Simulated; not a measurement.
# NbRu3 (P-6m2): convergence with wavefunction cutoff

Aim: find how far wavefunction cutoff must go before the results for NbRu3 settle, at r2SCAN. This setting moves, with any that are tied to it; all else stays.

Everything below comes from runs of the program. Logs are shortened: lines on timing, memory, paths and dates and some standing lists are left out, and cuts for length are marked.

## Step 1: The crystal as given

Symmetry: P-6m2, No. 187, hexagonal system. Conventional cell: a = 2.775 Å, b = 2.775 Å, c = 9.013 Å, α = 90.00°, β = 90.00°, γ = 120.00°. Around Ru (site symmetry 3m) lie 9 Ru at 2.66 to 2.78 Å and 3 Nb at 2.88 Å. Ru (site symmetry -6m2) is surrounded by 12 Ru at 2.66 to 2.78 Å. Around Nb (site symmetry -6m2) lie 6 Nb at 2.78 Å and 6 Ru at 2.88 Å.

The cell comes from a database or a generator and needn't be the stable form of this composition.

## Step 2: With wavefunction cutoff 200 eV

input.yaml

```yaml
crystal:
  lattice:
    - [2.7750604702, 0.0, 0.0]
    - [-1.3875302351, 2.4032728643, 0.0]
    - [0.0, 0.0, 9.013267]
  atoms:
    - { symbol: Ru, position: [0.3333333333, 0.6666666667, 0.235094] }
    - { symbol: Ru, position: [0.3333333333, 0.6666666667, 0.764906] }
    - { symbol: Ru, position: [0.0, 0.0, 0.0] }
    - { symbol: Nb, position: [0.0, 0.0, 0.5] }
hamiltonian:
  xc: r2scan
  pseudopotentials: { kind: paw_fr }
magnetization:
  noncollinear: true
  spin_orbit: true
kpoints:
  mp_grid: { grid: [9, 9, 3] }
scf:
  occupations: { method: fermi_dirac, width: 0.05 }
output:
  forces: true
  stress: true
  eigenvalues: true
basis:
  ecutwfc: "200 eV"
```

Potentials or basis: built-in PAW.

Started as:

```sh
$ dft run input.yaml --threads 2 --pin off --max-ram 5632MiB --backend cpu --events-out ev --progress --plain --runs-dir out
```

Run time: 13 s. Hardware: 2 threads of Arm Neoverse V1, shared host; peak memory 0.51 GiB.

What came out:

```yaml
Free_energy: -22179.3876 eV
Pressure: 3.3 GPa
Largest_force: 1.265 eV/Å
Band_gap_on_the_k_mesh: none (metal or under the smearing width)
```

## Step 3: With wavefunction cutoff 250 eV

input.yaml: that of step 2 with these lines changed.

```diff
@@ -25,2 +25,2 @@
 basis:
-  ecutwfc: "200 eV"
+  ecutwfc: "250 eV"
```

Potentials or basis: built-in PAW.

Started as:

```sh
$ dft run input.yaml --threads 2 --pin off --max-ram 5632MiB --backend cpu --events-out ev --progress --plain --runs-dir out
```

Run time: 18 s. Hardware: 2 threads of Arm Neoverse V1, shared host; peak memory 0.55 GiB.

Results:

```
Free energy            : -22206.1777 eV
Pressure               : -5.2 GPa
Largest force          : 0.328 eV/Å
Band gap on the k mesh : none (metal or under the smearing width)
```

## Step 4: With wavefunction cutoff 300 eV

input.yaml: that of step 3 with these lines changed.

```diff
@@ -25,2 +25,2 @@
 basis:
-  ecutwfc: "250 eV"
+  ecutwfc: "300 eV"
```

Started as:

```sh
$ dft run input.yaml --threads 2 --pin off --max-ram 5632MiB --backend cpu --events-out ev --progress --plain --runs-dir out
```

Run time: 24 s. Hardware: 2 threads of Arm Neoverse V1, shared host; peak memory 0.59 GiB.

What came out:

| Property | Result |
| --- | --- |
| Free energy | -22210.1278 eV |
| Pressure | -8.9 GPa |
| Largest force | 0.219 eV/Å |
| Band gap on the k mesh | none (metal or under the smearing width) |

## Step 5: With wavefunction cutoff 350 eV

input.yaml: that of step 4 with these lines changed.

```diff
@@ -25,2 +25,2 @@
 basis:
-  ecutwfc: "300 eV"
+  ecutwfc: "350 eV"
```

Started as:

```sh
$ dft run input.yaml --threads 2 --pin off --max-ram 5632MiB --backend cpu --events-out ev --progress --plain --runs-dir out
```

It took 26 s on 2 threads of Arm Neoverse V1, shared host; peak memory 0.65 GiB.

What came out:

```
Free energy            : -22210.6211 eV
Pressure               : -7.7 GPa
Largest force          : 0.218 eV/Å
Band gap on the k mesh : none (metal or under the smearing width)
```

## Step 6: With wavefunction cutoff 400 eV

input.yaml: that of step 5 with these lines changed.

```diff
@@ -25,2 +25,2 @@
 basis:
-  ecutwfc: "350 eV"
+  ecutwfc: "400 eV"
```

Potentials or basis: built-in PAW.

Started as:

```sh
$ dft run input.yaml --threads 2 --pin off --max-ram 5632MiB --backend cpu --events-out ev --progress --plain --runs-dir out
```

It took 30 s on 2 threads of Arm Neoverse V1, shared host; peak memory 0.71 GiB.

The run converged. Its results:

* Free energy: -22210.6665 eV
* Pressure: -7.6 GPa
* Largest force: 0.212 eV/Å
* Band gap on the k mesh: none (metal or under the smearing width)

## Step 7: With wavefunction cutoff 450 eV

input.yaml: that of step 6 with these lines changed.

```diff
@@ -25,2 +25,2 @@
 basis:
-  ecutwfc: "400 eV"
+  ecutwfc: "450 eV"
```

Started as:

```sh
$ dft run input.yaml --threads 2 --pin off --max-ram 5632MiB --backend cpu --events-out ev --progress --plain --runs-dir out
```

Run time: 39 s. Hardware: 2 threads of Arm Neoverse V1, shared host; peak memory 0.76 GiB.

Results (log left out):

```
Free energy            : -22210.6753 eV
Pressure               : -7.6 GPa
Largest force          : 0.213 eV/Å
Band gap on the k mesh : none (metal or under the smearing width)
```

## Step 8: With wavefunction cutoff 500 eV

input.yaml: that of step 7 with these lines changed.

```diff
@@ -25,2 +25,2 @@
 basis:
-  ecutwfc: "450 eV"
+  ecutwfc: "500 eV"
```

Started as:

```sh
$ dft run input.yaml --threads 2 --pin off --max-ram 5632MiB --backend cpu --events-out ev --progress --plain --runs-dir out
```

Wall time 39 s (2 threads of Arm Neoverse V1, shared host); peak memory 0.87 GiB.

Results (log left out):

- Free energy: -22210.6826 eV
- Pressure: -7.6 GPa
- Largest force: 0.213 eV/Å
- Band gap on the k mesh: none (metal or under the smearing width)

## Step 9: With wavefunction cutoff 600 eV

input.yaml: that of step 8 with these lines changed.

```diff
@@ -25,2 +25,2 @@
 basis:
-  ecutwfc: "500 eV"
+  ecutwfc: "600 eV"
```

Potentials or basis: built-in PAW.

Started as:

```sh
$ dft run input.yaml --threads 2 --pin off --max-ram 5632MiB --backend cpu --events-out ev --progress --plain --runs-dir out
```

It took 46 s on 2 threads of Arm Neoverse V1, shared host; peak memory 0.96 GiB.

It converged, with:

```
Free energy            : -22210.6899 eV
Pressure               : -7.6 GPa
Largest force          : 0.212 eV/Å
Band gap on the k mesh : none (metal or under the smearing width)
```

## Step 10: With wavefunction cutoff 800 eV

input.yaml: that of step 9 with these lines changed.

```diff
@@ -25,2 +25,2 @@
 basis:
-  ecutwfc: "600 eV"
+  ecutwfc: "800 eV"
```

Potentials or basis: built-in PAW.

Started as:

```sh
$ dft run input.yaml --threads 2 --pin off --max-ram 5632MiB --backend cpu --events-out ev --progress --plain --runs-dir out
```

Standard output:

```text
Warning: RAYON_NUM_THREADS=2 ignored (pool sized by the plan → 2); use --threads N
Engine: dft, aarch64-unknown-linux-gnu
Pseudopotentials: kind: paw_fr
Pseudopotential: Ru, paw_fr, valence charge 16, recommended cutoff 500 eV (meta_gga), Ru.paw#standard-fr
Pseudopotential: Nb, paw_fr, valence charge 13, recommended cutoff 500 eV (meta_gga), Nb.paw#standard-fr
Functional definition: r2SCAN
  parameter k0 = 0.174
  parameter k1 = 0.065
  parameter a1 = 4.9479
  exchange = r2scan_x(k0 = k0, k1 = k1, a1 = a1)
  correlation = r2scan_c
non-collinear run that drives no moment, with spin-orbit: no starting moment large enough to seed its density (crystal.atoms[].spin), no starting occupations that ask for one, no magnetisation constraint and no magnetic field, so the semilocal B_xc is pinned to zero
Crystal: 4 atoms, lattice volume = 60.112 Å³
Basis set: ecut = 800 eV, 3077 PW (Γ), exchange–correlation on 108×108×360 points (64 copies of the dense FFT grid, shifted against one another)
Bands: 74, of which v1, the nominal top of the filled ones, is band 61 counted from 1 (60 counted from 0)
Symmetry: 12 space group operations + 12 with time reversal
Magnetic group: BNS 187.210 (UNI 1440), of the structure as read, at distance tolerance 3.9e-5 Å
k-points: 24 of 243 (time reversal used)
Projection manifold: j_resolved (fully-relativistic pseudo-atomic orbitals)
Non-local potential: Ru, projectors of the file, l = 0: 3, l = 1: 4, l = 2: 4, l = 3: 2
Non-local potential: Nb, projectors of the file, l = 0: 3, l = 1: 4, l = 2: 4, l = 3: 2
PAW form: soft (Blöchl's): semilocal exchange-correlation on the pseudo side does not see the compensation charge
PAW frozen core: Ru, regenerated for the run's functional (the file was generated under x = pbe(κ = 0.804, μ = 0.2195149727645171), c = pbe(β = 0.06672455060314922))
PAW frozen core: Nb, regenerated for the run's functional (the file was generated under x = pbe(κ = 0.804, μ = 0.2195149727645171), c = pbe(β = 0.06672455060314922))
PAW one-centre angular grid: Ru, 590 points (default); XC on 224 Gauss nodes
PAW one-centre angular grid: Nb, 590 points (default); XC on 160 Gauss nodes
Initial density: superposition of atomic densities (chi_scale 0.1, normalization cell, long waves kept (reshape's long-wave potential 0.99 eV rms))
Initial wavefunctions: pseudopotential atomic-orbital guess
Functional: x = r2scan, c = r2scan; τ floored in thin density (d = 2e-4 eV/Å³)
SCF iter   1: F=—  HF=-22237.036984 eV  |F-HF|=—  |Δ(HF+E_count)|=         —  Δρ=3.46e-1  dr2=6.13e2  dr2_τ=1.96e0  dr2_m=0.00e0 (ungated)  ethr=3.10e-3  |M|=0.00e0 ∫|m|=0.00e0 μB  |m|>n=0.0e0 m-floor=0.0e0 τ_xc=0.0e0  β_m=0.30  ⟨swp⟩=6.2  Hψ=8223  notcnv=0  defer=6
preconditioner: auto → Kerker (q_TF=auto, 2.735 Å⁻¹)  [metal: Δε(μ)=0.007 eV  Ē_g=5.558 eV  σ=0.050 eV  W_gap=0.03  n_scr=24 (ndim 8)  ℏωp=25.8 eV  f_vac=0.000  D(μ)=5.72/eV (n_scr^D=64)]
[... 10 lines left out ...]
SCF iter  11: F=-22210.694910 eV  HF=-22210.694910 eV  |F-HF|=6.37e-9  |Δ(HF+E_count)|=   3.46e-7  Δρ=7.91e-6  dr2=4.60e-8  dr2_τ=5.44e-10  dr2_m=0.00e0 (ungated)  ethr=1.64e-10  |M|=0.00e0 ∫|m|=0.00e0 μB  |m|>n=0.0e0 m-floor=0.0e0 τ_xc=0.0e0  ⟨swp⟩=7.8  Hψ=8619  notcnv=0
SCF 1 converged in 11 iterations: F = -22210.694910 eV  dr2 = 4.60e-8
SCF converged after 11 iterations
Magnetization: |M| = 0.0000 μB,  M = (+0.0000, +0.0000, +0.0000) μB
Absolute magnetization: 0.0000 μB (∫|m|)
  site 0: m = (+0.0000, +0.0000, +0.0000) μB, |m| = 0.0000 μB  (R = 1.10 Å)
  site 1: m = (+0.0000, +0.0000, +0.0000) μB, |m| = 0.0000 μB  (R = 1.10 Å)
  site 2: m = (+0.0000, +0.0000, +0.0000) μB, |m| = 0.0000 μB  (R = 1.10 Å)
  site 3: m = (+0.0000, +0.0000, +0.0000) μB, |m| = 0.0000 μB  (R = 1.14 Å)
Free energy (F): -22210.694910 eV
Harris-Foulkes:  -22210.694910 eV  (|F-HF|=6.37e-9)
Internal energy: -22210.654263 eV  (E = F + TS)
E sigma→0 (E₀):  -22210.674586 eV
Entropy (-TS):   -0.040647 eV (-10.162 meV/atom)
Fermi energy:    21.072829 eV
--- Per-component energies (eV) ---
  E_band       = -349.357094
  E_kinetic    = 1932.811207
  E_local      = -5083.686575  (includes V_loc(G=0)·N_el)
  E_nonlocal   = 1146.808655
  E_hartree    = 1706.047856
  E_xc         = -720.820874
  E_vxc        = -1035.281278  (∫ρ·V_xc dr)
  E_paw        = -13501.033436  (= ΣΔE_a)
  E_vpaw       = -793.359024  (= ΣTr[D̂ρ^β])
  E_aug_tail   = 0.000149  (compensation charges beyond the density's cutoff)
  E_vtau       = 71.246438  (kinetic-family band-sum trace: ∫τ·v_τ [+ j·A + Jᵃ·Aᵃ] dr)
  E_ewald      = -7689.655502
  E_core_change = -1.125741  (= ΣΔE_core)
  E_smearing   = -0.040647  (= −TS)
  E_closure    = -0.000000  (closes the sum)
  Σ components = -22210.694910   (vs F -22210.694910, Δ=0.00e0)
--- Forces (eV/Å), atoms counted from 1 ---
  atom   1  Ru     0.00000000    -0.00000000    -0.21155029
  atom   2  Ru    -0.00000000    -0.00000000     0.21155029
  atom   3  Ru     0.00000000     0.00000000     0.00000000
  atom   4  Nb     0.00000000     0.00000000     0.00000000
  max |Σ_I F_I| component: 2.08e-17 eV/Å
--- Stress (GPa, compression-positive) ---
       -7.563436       0.000000       0.000000
       -0.000000      -7.563436       0.000000
        0.000000       0.000000      -7.677285
  P = ⅓ Tr σ = -7.6014 GPa (-76.014 kbar)
--- Band table (eV; the first three rows and the last of 24) ---
  k-point 0: bands = ["-54.1196", "-54.1196", "-53.8495", "-53.8495", "-53.8274", "-53.8274", "-35.4631", "-35.4631", "-25.5138", "-25.5138", "-25.1679", "-25.1679", "-25.0877", "-25.0877", "-22.3440", "-22.3440", "-21.9234", "-21.9234", "-21.8987", "-21.8987", "-21.6909", "-21.6909", "-21.6606", "-21.6606", "-21.6404", "-21.6404", "-11.7451", "-11.7451", "-9.7413", "-9.7413", "-9.1515", "-9.1515", "13.3737", "13.3737", "15.0962", "15.0962", "15.2483", "15.2483", "15.9409", "15.9409", "18.2768", "18.2768", "18.4578", "18.4578", "18.4842", "18.4842", "18.5630", "18.5630", "18.6328", "18.6328", "18.9382", "18.9382", "18.9803", "18.9803", "19.2476", "19.2476", "19.4787", "19.4787", "20.1504", "20.1504", "20.2237", "20.2237", "20.9073", "20.9073", "20.9385", "20.9385", "22.0321", "22.0321", "22.1680", "22.1680", "22.2198", "22.2198", "22.2473", "22.2473"]
  k-point 1: bands = ["-54.1196", "-54.1196", "-53.8495", "-53.8495", "-53.8274", "-53.8274", "-35.4631", "-35.4631", "-25.5133", "-25.5133", "-25.1698", "-25.1698", "-25.0862", "-25.0862", "-22.3429", "-22.3429", "-21.9233", "-21.9233", "-21.9036", "-21.9036", "-21.6872", "-21.6872", "-21.6607", "-21.6607", "-21.6403", "-21.6403", "-11.7452", "-11.7452", "-9.7414", "-9.7414", "-9.1515", "-9.1515", "13.6174", "13.6174", "14.5925", "14.5925", "15.2102", "15.2102", "16.0311", "16.0311", "18.2661", "18.2668", "18.4784", "18.4784", "18.4879", "18.4950", "18.5968", "18.5968", "18.7307", "18.7307", "18.9664", "18.9809", "19.0962", "19.0962", "19.2425", "19.2425", "19.9415", "19.9415", "20.1641", "20.1641", "20.2010", "20.2280", "21.1063", "21.1225", "21.1225", "21.1469", "21.5793", "21.5793", "21.6428", "21.6583", "21.6583", "21.6653", "22.4745", "22.4745"]
  k-point 2: bands = ["-54.1077", "-54.1077", "-53.8396", "-53.8396", "-53.8197", "-53.8197", "-35.4264", "-35.4264", "-25.5255", "-25.5255", "-25.1905", "-25.1905", "-25.1178", "-25.1178", "-22.3466", "-22.3466", "-21.9983", "-21.9983", "-21.8834", "-21.8834", "-21.7445", "-21.7445", "-21.6942", "-21.6942", "-21.6702", "-21.6702", "-11.7842", "-11.7842", "-9.8093", "-9.8093", "-9.2881", "-9.2881", "13.8166", "13.8166", "15.4500", "15.4500", "15.6387", "15.6387", "16.3240", "16.3240", "17.8865", "17.8865", "18.0221", "18.0221", "18.3998", "18.3998", "18.6734", "18.6734", "18.7253", "18.7253", "18.8541", "18.8541", "19.1195", "19.1195", "19.4687", "19.4687", "19.6499", "19.6499", "19.8004", "19.8004", "20.0676", "20.0676", "20.7302", "20.7302", "20.8878", "20.8878", "21.0814", "21.0814", "22.1583", "22.1583", "22.3127", "22.3127", "22.5077", "22.5077"]
  k-point 23: bands = ["-54.0028", "-54.0028", "-53.7541", "-53.7541", "-53.7540", "-53.7540", "-35.0983", "-35.0983", "-25.6481", "-25.6383", "-25.4007", "-25.3869", "-25.3849", "-25.3847", "-22.4691", "-22.4306", "-22.3785", "-22.2243", "-22.1297", "-22.1233", "-22.1154", "-21.9888", "-21.9682", "-21.9679", "-21.9332", "-21.8775", "-12.3390", "-12.3375", "-10.4945", "-10.4907", "-10.0239", "-10.0210", "16.0492", "16.0515", "16.6090", "16.6537", "16.8751", "16.9201", "16.9937", "17.0192", "17.0334", "17.0627", "17.5637", "17.5795", "17.6139", "17.6787", "18.1863", "18.2540", "18.4975", "18.5028", "18.5793", "18.5869", "19.2833", "19.2947", "19.7184", "19.7975", "20.0761", "20.1293", "20.7918", "20.9505", "21.7142", "21.7153", "22.2538", "22.3042", "22.6564", "22.6820", "22.7317", "22.7415", "22.9349", "22.9450", "24.5334", "24.5627", "28.5254", "28.6072"]
```

It took 77 s on 2 threads of Arm Neoverse V1, shared host; peak memory 1.3 GiB.

Results:

```yaml
Free_energy: -22210.6949 eV
Pressure: -7.6 GPa
Largest_force: 0.212 eV/Å
Band_gap_on_the_k_mesh: none (metal or under the smearing width)
```

## Step 11: The series at a glance

```tsv
wavefunction cutoff	energy less the tightest run, at zero smearing (meV/atom)	pressure (GPa)	largest force (eV/Å)	SCF cycles	CPU time (s)	peak memory (GiB)
200 eV	7827.21	3.35	1.265	12	26	0.51
250 eV	1129.23	-5.25	0.328	11	36	0.55
300 eV	141.84	-8.91	0.219	12	47	0.59
350 eV	18.46	-7.73	0.218	11	51	0.65
400 eV	7.11	-7.63	0.212	11	59	0.71
450 eV	4.89	-7.62	0.213	11	76	0.76
500 eV	3.09	-7.60	0.213	11	76	0.87
600 eV	1.26	-7.58	0.212	11	91	0.96
800 eV	0.00	-7.60	0.212	11	150	1.3
```

Against the tightest run, the pressure stays within 0.1 GPa from 400 eV on; the largest force stays within 0.005 eV/Å from 400 eV on. Not settled before the last step: the energy (to 1 meV/atom). The tightest run that finished is the yardstick and may itself not be fully converged.

Caveats: the PAW data sets come from PBE, with cores solved anew for the run's functional, which leaves a small shift of forces and pressure.
